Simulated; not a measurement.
**AsS₂: 33S NMR of the central transition**

Cell: a computed structure from the Materials Project (it need not be an observed phase).

Space group P2_1 (No. 4); a = 7.3376, b = 10.2597, c = 8.0918 Å, β = 106.51°.

```
site  Wyckoff  site symmetry       x       y       z
 As1       2a              1  0.5916  0.4692  0.0308
 As3       2a              1  0.7392  0.4621  0.5627
 As5       2a              1  0.8869  0.6788  0.3426
 As7       2a              1  0.9585  0.1695  0.1242
  S9       2a              1  0.6358  0.9641  0.8211
 S11       2a              1  0.7308  0.1733  0.2745
 S13       2a              1  0.7645  0.1420  0.8466
 S15       2a              1  0.6010  0.9957  0.2489
 S17       2a              1  0.9427  0.4630  0.3897
 S19       2a              1  0.6826  0.6781  0.0687
 S21       2a              1  0.9493  0.4614  0.8357
 S23       2a              1  0.6887  0.6778  0.5191
```

One atom of each set is listed.

The numbers come from a DFT calculation (r2SCAN, plane waves and PAW, scalar-relativistic, 500 eV cutoff, Γ-centred 5×4×5 k-points, Fermi–Dirac smearing 0.05 eV).

33S has I = 3/2 and Q = -69.40 mb (Pyykkö 2018); at 35.2 T its Larmor frequency is ν₀ = 115.2 MHz. Only the quadrupole interaction is simulated: positions count from each site's isotropic chemical shift, and shift anisotropy, dipolar and J coupling are left out.

(1) What does the 33S spectrum (static powder) show for each site?

Results:

(1) 

```
site                                first shell  C_Q (MHz)     η  P_Q (MHz)  δ_QIS (ppm)  breadth (kHz)
  S9  1 S at 2.04 Å, 1 As at 2.32 Å, angle 108°       39.2  0.82       43.4        -3543           3035
 S11  1 S at 2.04 Å, 1 As at 2.33 Å, angle 108°       38.5  0.84       42.8        -3447           2957
 S13  1 S at 2.04 Å, 1 As at 2.31 Å, angle 110°       37.9  0.79       41.6        -3267           2790
 S15  1 S at 2.04 Å, 1 As at 2.32 Å, angle 110°       37.1  0.80       41.0        -3163           2706
 S17             2 As at 2.26–2.32 Å, angle 89°       29.8  0.45       30.8        -1788           1413
 S19            2 As at 2.24–2.30 Å, angle 103°       29.6  0.63       31.5        -1871           1556
 S21            2 As at 2.24–2.31 Å, angle 103°       29.4  0.67       31.5        -1866           1565
 S23             2 As at 2.25–2.31 Å, angle 90°       30.8  0.47       31.9        -1916           1525
```

δ_QIS = −(ν_Q²/30ν₀²)[I(I+1) − 3/4](1 + η²/3) × 10⁶ ppm with ν_Q = 3|C_Q|/[2I(2I−1)]; it falls as 1/B₀² in ppm, and the breadth as 1/B₀ in kHz.

The structure holds S–S bonds (2.04 Å). At S17, S19, S21 and S23 V_zz stands upright on the plane of its two bonds (within 5°) in each case.

With ν_Q/ν₀ up to 0.17, terms beyond second order are no longer negligible.

Hardware: 2 threads of Arm Neoverse V1 (aarch64; 28 cores open to the job, memory cap 5.0 GiB, no GPU), a shared host with a load of 0.9 a core. Wall time 10 min, CPU time 20 min, peak memory 3.6 GiB.
